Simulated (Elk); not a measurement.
An Elk run on NdAs with settings drawn from a wide range, so not all are converged; totals and levels move with the basis, and no second program has checked them. All numbers below come from Elk 11.2.3 with local patches, DFT, LDA (Perdew-Zunger), all-electron APW+lo, Dirac cores, scalar-relativistic bands. Elk's input is in atomic units.

Command: `OMP_NUM_THREADS=1 elk`

```
tasks
  0
  110
  115
  15
  195

xctype
  2

rgkmax
  9

gmaxvr
  14

lmaxapw
  9

lmaxo
  7

lmaxi
  3

nrmtscf
  1.5

nempty
  6

epspot
  1e-05

epsengy
  1e-05

maxscl
  60

swidth
  0.008

stype
  0

lradstp
  4

mixtype
  3

hmaxvr
  4

reducebf
  0.5

spinpol
  .true.

tforce
  .true.

lorbcnd
  .true.

sppath
  './'

avec
  0.00000000000 5.70357491176 5.70357491176
  5.70357491176 0.00000000000 5.70357491176
  5.70357491176 5.70357491176 0.00000000000

atoms
  2
  'Nd.in'
  1
  0.000000000000 0.000000000000 0.000000000000   0.000 0.000 -0.200
  'As.in'
  1
  0.500000000000 0.500000000000 0.500000000000   0.000 0.000 0.000

ngridk
  10 10 10
```

Muffin-tin radii in the species files: As 2.40, Nd 2.80 bohr.

The cell comes from COD entry 9008685, which wasn't checked; take it as a given geometry. The listed cell was then made from it by scaling, straining or moving an atom.

What does the run give?

It refused before any iteration.
```
Error(init0): requested spin-polarised run with spin-unpolarised
 exchange-correlation functional
```

Timing: the Elk run behind this (2 atoms in its input) lasted 0.02 s of wall time on one thread (processor not recorded).
